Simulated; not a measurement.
GaN in the wurtzite structure, relaxed with r2SCAN. The symmetry is P6_3mc (No. 186, hexagonal); a = 3.183 Å, c = 5.184 Å in the conventional setting, 11.37 Å³ an atom. Around Ga lie 4 N at 1.95 Å; around N lie 4 Ga at 1.95 Å.

The questions ask for values computed with a PAW code on this geometry. (Simulation; no magnetic order is allowed.)

Given (12×12×6 mesh): The PBE gap is direct at Γ: 1.93 eV.

Question: What does r2SCAN give for the gap (12×12×6 mesh)?

Answer: r2SCAN gives a direct gap of 2.35 eV at Γ. The gap differs by +0.42 eV from PBE's.

Question: How does the gap change from PBE to HSE06 (6×6×4)?

Answer: HSE06 gives a direct gap of 3.20 eV at Γ. The gap differs by +1.27 eV from PBE's.

Question: What does PBE0 give for the gap (6×6×4 mesh)?

Answer: PBE0 gives a direct gap of 3.89 eV at Γ. The gap differs by +1.96 eV from PBE's.

Question: Roughly how does the cost of the PBE+SOC run (12×12×6) compare with r2SCAN's (12×12×6)?

Answer: About 2 times as much (60 core-seconds against 28 core-seconds, on a shared machine).

Question: What are ε∞ and the Born charges with r2SCAN?

Answer: The electronic dielectric tensor ε∞ is 5.37 along x and y, 5.53 along z. Born charges, averaged over directions: Ga +2.68, N -2.68 e.

Question: How do these values compare with experiment?

Answer:
Calculation and measurement side by side:
- Gap, measured 3.4 eV (direct), the middle of 5 reports from 3.4 to 3.51 eV: PBE 1.93 (-1.47), r2SCAN 2.35 (-1.05), HSE06 3.20 (-0.20), PBE0 3.89 (+0.49), PBE+SOC 1.93 (-1.47) eV. Source: 3.4 eV (experimental optical band gap (direct, Gamma); optical; Rounded literature optical gap quoted in passing for comparison with the calculation; sample and temperature not stated; quoted in “Momentum selectivity and anisotropy effects in the nitrogen K-edge resonant inelastic X-ray scattering from GaN”, 2004, arxiv:cond-mat/0412304).
- An end of the range of reports. Source: 3.51 eV (band gap at 2 K; 2 K; Literature value quoted for comparison without method or sample details; may be an optical or excitonic gap; quoted in “On the origin of Blue Luminescence in Mg doped GaN”, 2017, arxiv:1708.04036).
Measured gaps include zero-point and thermal shifts, optical ones also the exciton binding, and spin-orbit coupling, which only the levels marked +SOC hold. Reports marked as nanostructured, strained, doped, implanted or mixed samples, and transport gaps, were set aside.

The meshes of the hybrids are coarse, so their gaps aren't converged to the digits shown.
